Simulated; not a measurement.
# Band alignment of van der Waals layers

Plane-wave DFT, PBE (D3 dispersion in the geometry where needed), scalar-relativistic PAW potentials, cutoff 420 eV, no spin-orbit coupling; no spin polarisation. Each layer was relaxed alone in vacuum; layers built from a prototype may never have been made or may have a lower form. Levels count down from the vacuum level.

| layer | valence top (eV) | conduction bottom (eV) |
| --- | --- | --- |
| SnS₂ (P-3m1 as a slab) | 6.77 | 5.19 |
| AlClO (Pmmn as a slab) | 7.86 | 1.98 |
| SnSe₂ (P-3m1 as a slab) | 5.96 | 5.19 |
| SnO (P4/nmm as a slab) | 5.40 | 2.36 |

**Question.** Line the vacuum levels up. What type is each pair, where do electrons and holes collect, and what gap is left across the pair?

**Answer.**
```tsv
pair	type	electrons	holes	highest valence top to lowest conduction bottom (eV)
SnS₂ / AlClO	I (straddling)	SnS₂	SnS₂	1.58
SnS₂ / SnSe₂	II (staggered), close call	SnS₂	SnSe₂	0.77
SnS₂ / SnO	II (staggered)	SnS₂	SnO	0.21
AlClO / SnSe₂	I (straddling)	SnSe₂	SnSe₂	0.77
AlClO / SnO	I (straddling)	SnO	SnO	3.04
SnSe₂ / SnO	II (staggered), close call	SnSe₂	SnO	0.21
```

Electrons fall to the conduction band that lies deepest under vacuum, holes rise to the shallowest valence band. Type II parts the carriers (detectors, tunnel transistors once the gap left is small), type I gathers them (emitters), and in type III charge moves over until a dipole builds up, so the rule fails there. It holds best for weak coupling; no stack was computed, and quasiparticle corrections widen the gap of a free layer by about 1 eV or more, and by 2 eV or more in AlClO. A close call has an offset or a gap across the pair under 0.1 eV in size, or puts a carrier in the layer whose edges move out most (as a rule the one with the wider gap) by a margin that the corrections can undo; such pairs can change type.

Spin-orbit coupling, left out, can lift the valence top by a tenth of an eV or more in selenides, tellurides and layers of other heavy elements.

Cost: about 4.2 core-minutes for the runs cited, on Intel Xeon 6975P-C (Granite Rapids), Arm Neoverse V1 (shared hosts).